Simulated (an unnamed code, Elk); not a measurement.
AlN: levels with and without spin–orbit coupling

```
CELL_PARAMETERS angstrom
0.00000 1.97800 1.97800
1.97800 0.00000 1.97800
1.97800 1.97800 0.00000
ATOMIC_POSITIONS crystal
Al 0.00000 0.00000 0.00000
N 0.50000 0.50000 0.50000
```

Atoms are numbered in the order listed.

The geometry is COD entry 1523095, unchecked; take it as a test cell.

All numbers are computed: DFT, PBE, all-electron APW+lo, Dirac cores, scalar-relativistic bands (Elk 11.2.3 with local patches); DFT, PBE, all-electron APW+lo, Dirac cores, scalar-relativistic bands with second-variational spin-orbit coupling (Elk 11.2.3 with local patches).

Numerical set-up: a Γ-centred 10×10×10 k mesh, Fermi–Dirac smearing of 0.0272 eV, R·Kmax = 8 on the mean sphere radius, lmax = 10, no spin polarisation; local orbitals for empty d or f shells were added to the species files; the unnamed code's LAPW agrees with Elk's plain run of this crystal within 0.15 eV in the gap (where the two part, Elk's levels and gaps are left out).

Levels between -4 and 3 eV, each run counted from its own valence-band top. Scalar levels are listed once for both spins; with the coupling every spinor state is counted. Levels near the edges of the range can cross them.

(1) At Γ (0.000, 0.000, 0.000) the scalar-relativistic levels are 0.00 (×3). What are they with spin–orbit coupling?

(2) At X (0.500, 0.000, 0.500) the scalar-relativistic levels are -2.97 (×2). What are they with spin–orbit coupling?

(3) Without the coupling the gap is 5.21 eV, indirect from Γ to X (0.5, 0, 0.5). And with it?

## Answers

(1) -0.03 (×2), 0.00 (×4).

(2) -2.99 (×2), -2.97 (×2).

(3) 5.20 eV, indirect from Γ to X (0.5, 0, 0.5).

Wall time of the runs with 2 atoms in the input: unnamed code, 7.7 s on one thread (processor not recorded). Each time covers all that its run computed. Some hosts were shared, and the unnamed code was a development build.
